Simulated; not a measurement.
Relaxing MgGa17N18

Computed with DFT r2SCAN, scalar-relativistic, plane waves, PAW. Settings: 500 eV cutoff, 2×2×2 k-mesh, shifted by half a step, Gaussian smearing of 0.01 eV, no spin polarisation.

What was changed: Mg on a Ga site (Wyckoff letter b), charge -1, atoms relaxed at the host's cell.

In a supercell of 36 atoms the defect feels its periodic images.

Spin polarisation was left out.

Command:

```bash
dft run input.yaml --threads 8 --pin off --max-ram 20480MiB --backend cpu --events-out ev --progress --plain --runs-dir out
```

Input:

```yaml
crystal:
  lattice:
    - [0.0, 5.5132855833, 5.1835829323]
    - [-4.7746453735, -2.7566427917, 5.1835829323]
    - [4.7746453735, -2.7566427917, 5.1835829323]
  atoms:
    - { symbol: Mg, position: [0.2755240131, 0.6108239231, 0.6161308633] }
    - { symbol: Ga, position: [0.6097813755, 0.6111186046, 0.2781769303] }
    - { symbol: Ga, position: [0.2777483399, 0.2771973648, 0.944085526] }
    - { symbol: Ga, position: [0.2777186326, 0.9432142274, 0.2781836736] }
    - { symbol: Ga, position: [0.6096417866, 0.2770631835, 0.612260888] }
    - { symbol: Ga, position: [0.9437604383, 0.611143877, 0.944072294] }
    - { symbol: Ga, position: [0.9441932682, 0.2776151894, 0.2786215521] }
    - { symbol: Ga, position: [0.6097477558, 0.9431706638, 0.94414425] }
    - { symbol: Ga, position: [0.9436391004, 0.9430642767, 0.6122555453] }
    - { symbol: Ga, position: [0.5547110104, 0.888140954, 0.5580271083] }
    - { symbol: Ga, position: [0.8880872448, 0.8882885042, 0.2224365732] }
    - { symbol: Ga, position: [0.554700663, 0.5571250632, 0.8889723295] }
    - { symbol: Ga, position: [0.5548638971, 0.2215227119, 0.2224413753] }
    - { symbol: Ga, position: [0.8866729956, 0.556313517, 0.557213874] }
    - { symbol: Ga, position: [0.223723802, 0.8881226814, 0.8889607288] }
    - { symbol: Ga, position: [0.2228531455, 0.5562456747, 0.2209430996] }
    - { symbol: Ga, position: [0.888119424, 0.2215488513, 0.8892060962] }
    - { symbol: Ga, position: [0.2229209483, 0.2200985321, 0.5572146227] }
    - { symbol: "N", position: [0.406696898, 0.7366494563, 0.7483922408] }
    - { symbol: "N", position: [0.7353199386, 0.7364244383, 0.4029282528] }
    - { symbol: "N", position: [0.4030341742, 0.4019784189, 0.0696656634] }
    - { symbol: "N", position: [0.4030099248, 0.0687422884, 0.4029284444] }
    - { symbol: "N", position: [0.7353281066, 0.4019742796, 0.7374070998] }
    - { symbol: "N", position: [0.0685644708, 0.7364440199, 0.0696596236] }
    - { symbol: "N", position: [0.0697833815, 0.4031956746, 0.4041345908] }
    - { symbol: "N", position: [0.7357465881, 0.0691696192, 0.0701162532] }
    - { symbol: "N", position: [0.068557147, 0.0687488887, 0.7374049675] }
    - { symbol: "N", position: [0.3500202987, 0.6841902651, 0.329445142] }
    - { symbol: "N", position: [0.6815008058, 0.6802039131, 0.0159109846] }
    - { symbol: "N", position: [0.3489347374, 0.3345912229, 0.6864125863] }
    - { symbol: "N", position: [0.3467869615, 0.0149203252, 0.0159095236] }
    - { symbol: "N", position: [0.6806756721, 0.3470408209, 0.3480650669] }
    - { symbol: "N", position: [-0.0001559794, 0.6827381128, 0.683696808] }
    - { symbol: "N", position: [0.0136526574, 0.3470636627, 0.0150996565] }
    - { symbol: "N", position: [0.6815255236, 0.014945695, 0.6811910984] }
    - { symbol: "N", position: [0.0136268471, 0.0140901579, 0.3480593439] }
  host:
    lattice:
      - [3.1830969156, 0.0, 0.0]
      - [-1.5915484578, 2.7566427917, 0.0]
      - [0.0, 0.0, 5.1835829323]
    atoms:
      - { symbol: Ga, position: [0.6666666667, 0.3333333333, 0.4991072754] }
      - { symbol: Ga, position: [0.3333333333, 0.6666666667, 0.9991072754] }
      - { symbol: "N", position: [0.6666666667, 0.3333333333, 0.8758927246] }
      - { symbol: "N", position: [0.3333333333, 0.6666666667, 0.3758927246] }
total_charge: -1
basis:
  ecutwfc: 500
  xc_grid: 3
kpoints:
  mp_grid: { grid: [2, 2, 2], shift: [0.5, 0.5, 0.5] }
hamiltonian:
  xc: r2scan
scf:
  occupations: { method: gaussian, width: 0.01 }
output:
  forces: true
  stress: false
  eigenvalues: true
  charged_corrections:
    defect_position: [0.2774802, 0.61081354, 0.61081354]
    epsilon: [[9.5601, 0.0, 0.0], [0.0, 9.5601, 0.0], [0.0, 0.0, 10.5698]]
  write_density: true
  write_potential: true
  elf: true
  volumetric_format: npy
relax:
  adjacent_minimum: "off"
  f_tol: 0.025
  max_steps: 45
```

F is the free energy.

Steps:

```csv
step,F − F(1) (eV),largest force component (eV/Å)
1,0.0000,1.098
2,-0.0746,0.514
3,-0.0949,0.011
4,-0.0949,0.010
```

Relaxed structure:

```xyz
36
Lattice="0.0000 5.5133 5.1836 -4.7746 -2.7566 5.1836 4.7746 -2.7566 5.1836" Properties=species:S:1:pos:R:3 pbc="T T T"
Mg    0.0058   -1.8419    7.7593
Ga   -1.5926    0.9017    7.7636
Ga    3.1811   -1.8291    7.7634
Ga   -3.1693   -1.8290    7.7635
Ga    1.6045    0.9016    7.7635
Ga    1.5825    0.9153   12.9470
Ga    0.0059    3.6715    7.7766
Ga    0.0059   -1.8417   12.9363
Ga   -1.5706    0.9154   12.9470
Ga   -1.5739   -0.9297   10.3728
Ga   -3.1751    1.8348   10.3590
Ga    1.5861   -0.9295   10.3729
Ga    0.0060    1.8314    5.1754
Ga    0.0059    1.8207   10.3733
Ga    0.0060   -3.6663   10.3728
Ga   -1.5969   -0.9163    5.1897
Ga    3.1870    1.8348   10.3590
Ga    1.6088   -0.9164    5.1897
N     0.0060   -1.8418    9.8033
N    -1.5904    0.9119    9.7184
N    -1.5856    0.9205    4.5347
N     1.5977    0.9205    4.5347
N     1.6023    0.9120    9.7183
N    -3.1820   -1.8445    4.5347
N     0.0059   -1.8417    4.5444
N     0.0059    3.6715    4.5356
N     3.1940   -1.8445    4.5347
N    -1.6515   -0.8848    7.1017
N    -3.1679    1.8390    7.1457
N     1.6634   -0.8849    7.1016
N     0.0059    1.8232    1.9621
N     0.0059    1.8356    7.1311
N     0.0060   -3.7558    7.1016
N    -1.5840   -0.9239    1.9475
N     3.1798    1.8391    7.1456
N     1.5959   -0.9238    1.9475
```

The run converged. Time: 43 s on 8 threads of Intel(R) Xeon(R) Platinum 8488C (Sapphire Rapids) (shared host), peak memory 2.6 GiB.